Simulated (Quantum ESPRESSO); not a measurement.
A calculation with Quantum ESPRESSO 7.5 of LiPb (ASE script, structure from a POSCAR):

run.py

```python
import numpy as np
from ase.calculators.espresso import Espresso, EspressoProfile
from ase.io import read

atoms = read('POSCAR')

input_data = {
    'control': {'calculation': 'scf', 'prefix': 'pwscf', 'outdir': './tmp', 'tprnfor': True, 'tstress': True, 'disk_io': 'nowf'},
    'system': {'ecutwfc': 55.0, 'ecutrho': 440.0, 'nbnd': 15, 'occupations': 'smearing', 'smearing': 'fd', 'degauss': 0.00367493},
    'electrons': {'conv_thr': 4e-10, 'electron_maxstep': 120, 'mixing_beta': 0.5},
}
pseudopotentials = {'Li': 'li_pbe_v1.4.uspp.F.UPF', 'Pb': 'Pb.pbe-dn-kjpaw_psl.0.2.2.UPF'}
profile = EspressoProfile(command='pw.x', pseudo_dir='pseudo')
dft = Espresso(profile=profile, input_data=input_data, pseudopotentials=pseudopotentials, kpts=(8, 8, 8), koffset=(0, 0, 0))
atoms.calc = dft

print(f'energy {atoms.get_potential_energy():.8f} eV')
print('forces (eV/A)')
print(np.round(atoms.get_forces(), 6))
print('stress (eV/A^3, Voigt)')
print(np.round(atoms.get_stress(), 8))
print(f'Fermi level {dft.get_fermi_level():.4f} eV')
```

The input POSCAR:

```
LiPb
1.0
    3.5220000000      0.0000000000      0.0000000000
    0.0000000000      3.5220000000      0.0000000000
    0.0000000000      0.0000000000      3.5220000000
Pb Li
1 1
Direct
    0.0000000000      0.0000000000      0.0000000000
    0.5000000000      0.5000000000      0.5000000000
```

Potentials or basis: SSSP 1.3 efficiency PBE.

Launch:

```console
$ OMP_NUM_THREADS=1 python run.py
```

Write the same calculation in another form: native input, structure typed inline.

As run:

File pw.in:

```
&CONTROL
  calculation = 'scf'
  prefix = 'pwscf'
  outdir = './tmp'
  pseudo_dir = './pseudo'
  tprnfor = .true.
  tstress = .true.
  disk_io = 'low'
/
&SYSTEM
  ibrav = 0
  nat = 2
  ntyp = 2
  ecutwfc = 55
  ecutrho = 440
  nbnd = 15
  occupations = 'smearing'
  smearing = 'fd'
  degauss = 0.00367493
/
&ELECTRONS
  conv_thr = 4d-10
  electron_maxstep = 120
  mixing_beta = 0.5
/
ATOMIC_SPECIES
Pb   207.2000 Pb.pbe-dn-kjpaw_psl.0.2.2.UPF
Li     6.9400 li_pbe_v1.4.uspp.F.UPF
CELL_PARAMETERS angstrom
   3.5220000000    0.0000000000    0.0000000000
   0.0000000000    3.5220000000    0.0000000000
   0.0000000000    0.0000000000    3.5220000000
ATOMIC_POSITIONS crystal
Pb     0.0000000000    0.0000000000    0.0000000000
Li     0.5000000000    0.5000000000    0.5000000000
K_POINTS automatic
8 8 8 0 0 0
```

The input pp_density.in:

```
&INPUTPP
  prefix = 'pwscf'
  outdir = './tmp'
  filplot = 'density.dat'
  plot_num = 0
/
&PLOT
  nfile = 1
  filepp(1) = 'density.dat'
  iflag = 3
  output_format = 6
  fileout = 'density.cube'
/
```

File pp_potential.in:

```
&INPUTPP
  prefix = 'pwscf'
  outdir = './tmp'
  filplot = 'potential.dat'
  plot_num = 11
/
&PLOT
  nfile = 1
  filepp(1) = 'potential.dat'
  iflag = 3
  output_format = 6
  fileout = 'potential.cube'
/
```

Potentials or basis: SSSP 1.3 efficiency PBE.

Run with:

```sh
$ OMP_NUM_THREADS=1 pw.x -in pw.in > pw.out
$ OMP_NUM_THREADS=1 pp.x -in pp_density.in > pp_density.out
$ OMP_NUM_THREADS=1 pp.x -in pp_potential.in > pp_potential.out
```

Both were run:

|  | ASE script, structure from a POSCAR | native input, structure typed inline |
| --- | --- | --- |
| Pressure | 1.5 GPa | 1.5 GPa |
| Band gap on the k mesh | none (metal or under the smearing width) | none (metal or under the smearing width) |

Keys that steer only the numerical path or the files written may differ.

Of two timed runs behind this (PBE single point; inputs of 2 atoms), the shorter needed 28 s of wall time and the longer 30 s, on one thread of Arm Neoverse V2. The hosts were shared with other jobs, which can slow a run.
